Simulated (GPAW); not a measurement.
Input of a GPAW 26.7.0 run:

File run.py:

```python
from ase.calculators.mixing import SumCalculator
from ase.filters import FrechetCellFilter
from ase.io import read, write
from ase.optimize import FIRE
from ase.units import GPa
from dftd3.ase import DFTD3
from gpaw import GPAW, PW

atoms = read('Sc.cif')

calc = GPAW(mode=PW(600),
            xc='MGGA_X_R2SCAN+MGGA_C_R2SCAN',
            kpts={'size': (7, 7, 4), 'gamma': True},
            occupations={'name': 'fermi-dirac', 'width': 0.05},
            nbands=23,
            convergence={'density': 1e-05, 'energy': 1e-05},
            maxiter=150,
            txt='gpaw.txt')
atoms.calc = SumCalculator([calc, DFTD3(method='r2scan', damping='d3bj')])
opt = FIRE(FrechetCellFilter(atoms, scalar_pressure=-2 * GPa), trajectory='relax.traj', logfile='-')
done = opt.run(fmax=0.02, steps=60)
calc.write('gs.gpw')
write('result.traj', atoms)
print('Converged:', done)
print('Cell:', atoms.cell.cellpar().round(4))
print('Volume:', round(atoms.get_volume(), 4))
print(atoms.get_scaled_positions().round(5))
```

File Sc.cif:

```cif
data_Sc
_cell_length_a 3.30900000
_cell_length_b 3.30900000
_cell_length_c 5.27330000
_cell_angle_alpha 90.00000000
_cell_angle_beta 90.00000000
_cell_angle_gamma 120.00000000
_space_group_name_H-M_alt 'P1'
_space_group_name_Hall 'P 1'
_space_group_IT_number 1
loop_
_space_group_symop_operation_xyz
'x,y,z'
loop_
_atom_site_label
_atom_site_type_symbol
_atom_site_symmetry_multiplicity
_atom_site_Wyckoff_symbol
_atom_site_fract_x
_atom_site_fract_y
_atom_site_fract_z
_atom_site_occupancy
Sc1 Sc 1 a 0.6666666667 0.3333333333 0.7500000000 1
Sc2 Sc 1 a 0.3333333333 0.6666666667 0.2500000000 1
```

Potentials or basis: GPAW PAW data sets (gpaw-data 1.2.1), pw.

The run is started by

```bash
$ OMP_NUM_THREADS=1 python run.py
```

Question: What does it give for the relaxed volume?

Answer: 25.33 Å³/atom.

Question: Estimate the dispersion energy per atom.

Answer: -0.179 eV.

Final structure:
```xyz
2
Lattice="3.3541 0.0000 0.0000 -1.6770 2.9047 0.0000 0.0000 0.0000 5.1988" Properties=species:S:1:pos:R:3 pbc="T T T"
Sc    1.6770    0.9682    3.8991
Sc    0.0000    1.9365    1.2997
```

Caveat: the real-space grid changes only in steps as the cell moves; the PAW data sets were made with another functional, which shifts forces and pressure a little; pairwise dispersion overbinds metals, which lowers pressure and volume. Zero-point motion and thermal expansion aren't in these numbers.

Timing: the r2SCAN+D3(BJ) cell relaxation behind this (2 atoms in its input) took 6.7 min (wall time) on one thread of Intel Xeon 6975P-C (Granite Rapids). The host was shared with other jobs.
